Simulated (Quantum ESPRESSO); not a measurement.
BaO:

```
Ba O
1.0
     0.00000    2.75000    2.75000
     2.75000    0.00000    2.75000
     2.75000    2.75000    0.00000
Ba O
1 1
Direct
  0.00000 0.00000 0.00000
  0.50000 0.50000 0.50000
```

```yaml
Program: Quantum ESPRESSO 7.5
Task: phonons
Functional: PBEsol
Potentials_or_basis: GBRV 1.5 PBEsol
Cutoff: 612 eV
Density_cutoff: 4898 eV
k_mesh: 4 × 4 × 4, shifted
Occupations: fermi-dirac, width 0.05 eV
Spin: no spin polarisation
Mixing_beta: 0.5
Most_SCF_iterations: 120
SCF_threshold: 4e-10 Ry
```

The cell and the atoms were relaxed first, to 20.93 Å³/atom (a = 3.897 Å, b = 3.897 Å, c = 3.897 Å, α = 60.00°, β = 60.00°, γ = 60.00°), and the response was taken there.

The first run showed a gap, so the response started from a second, tighter run with fixed occupations.

Question: Which optical modes does the crystal have at the zone centre, and which show in infrared and Raman spectra?

Answer: The optical modes are T1u. Infrared active: T1u. None is Raman active.

Optical modes at Γ, degenerate ones joined, polar ones without the macroscopic field:
```
cm⁻¹  components  symmetry  active in  IR intensity, summed ((D/Å)²/amu)
  98           3       T1u         IR                              37.04
```

Zone-centre frequencies without and with the macroscopic field along z (cm⁻¹):
```
                optical modes in rising order
       without                       98 98 98
with the field                      98 98 397
```

Caveat: the k mesh is coarse.

The PBEsol phonon run behind this took 2.4 min (wall time) on one thread of Arm Neoverse V1. The host was shared with other jobs.
